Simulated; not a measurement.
Runs of the program on NbRh. Symmetry: Pmma, No. 51, orthorhombic system. The conventional cell has a = 4.510 Å, b = 2.813 Å, c = 4.808 Å, α = 90.00°, β = 90.00°, γ = 90.00°. Rh (site symmetry mm2) has 8 Nb at 2.74 to 2.83 Å and 4 Rh at 2.80 to 2.81 Å as nearest neighbours. Nb (site symmetry mm2) has 8 Rh at 2.74 to 2.83 Å and 4 Nb at 2.81 to 2.85 Å as nearest neighbours.

| level | U | hubbard projectors | double counting | gap on the mesh (eV) | pressure (GPa) | largest force (eV/Å) |
| --- | --- | --- | --- | --- | --- | --- |
| r2SCAN+U | Nb d U = 4 eV, Rh d U = 4 eV | ortho-atomic (the default) | fll (the default) | none | 10.9 | 0.97 |
| r2SCAN | - | - | - | none | 6.7 | 0.73 |
| r2SCAN+U | Nb d U = 6 eV, Rh d U = 6 eV | ortho-atomic (the default) | fll (the default) | none | 17.3 | 0.85 |
| r2SCAN+U | Nb d U = 5 eV, Rh d U = 5 eV | ortho-atomic (the default) | fll (the default) | none | 12.9 | (c) |
| r2SCAN+U | Nb d U = 8 eV, Rh d U = 8 eV | ortho-atomic (the default) | fll (the default) | none | 33.7 | 0.86 |
| r2SCAN+U | Nb d U = 2 eV, Rh d U = 2 eV | ortho-atomic (the default) | fll (the default) | none | (a) | 0.79 |
| r2SCAN+U | Nb d U = 3 eV, Rh d U = 3 eV | ortho-atomic (the default) | fll (the default) | none | 8.8 | (b) |

Alike in all rows: task single point; potentials or basis built-in PAW; no spin polarisation; cell as given; k mesh 5 × 7 × 5; cutoff (eV) 500; smearing fermi-dirac 0.05 eV.

Q: Fill in the values left out.

A: (a) 7.8; (b) 0.82; (c) 1.03.

Caveats: the PAW data sets come from PBE, with cores solved anew for the run's functional, which leaves a small shift of forces and pressure; U without spin polarisation on a metal has little footing (some runs); the U is typed as a test and isn't derived for this compound (some runs); forces of over 1 eV/Å show positions far from the minimum, so gaps and moduli don't describe the material at rest (some runs); the pressure on the cell as given is tens of GPa (some runs).

A k mesh can miss the band edges, and the runs leave out spin-orbit coupling on Nb, Rh.

A gap of «none» marks a metal or a gap under the smearing width.

Runs at the PBE level aren't shown here.

Wall times with 4 atoms in the input: r2SCAN single point, 5.3 s; r2SCAN+U single point (6 runs), 7.4 to 13 s each. They ran on 2 threads of Arm Neoverse V2. Launch command: `dft run input.yaml --threads 2 --pin off --max-ram 5632MiB --backend cpu --events-out ev --progress --plain --runs-dir out`. This isn't a like-for-like benchmark. The hosts were shared with other jobs. The program was a development build.
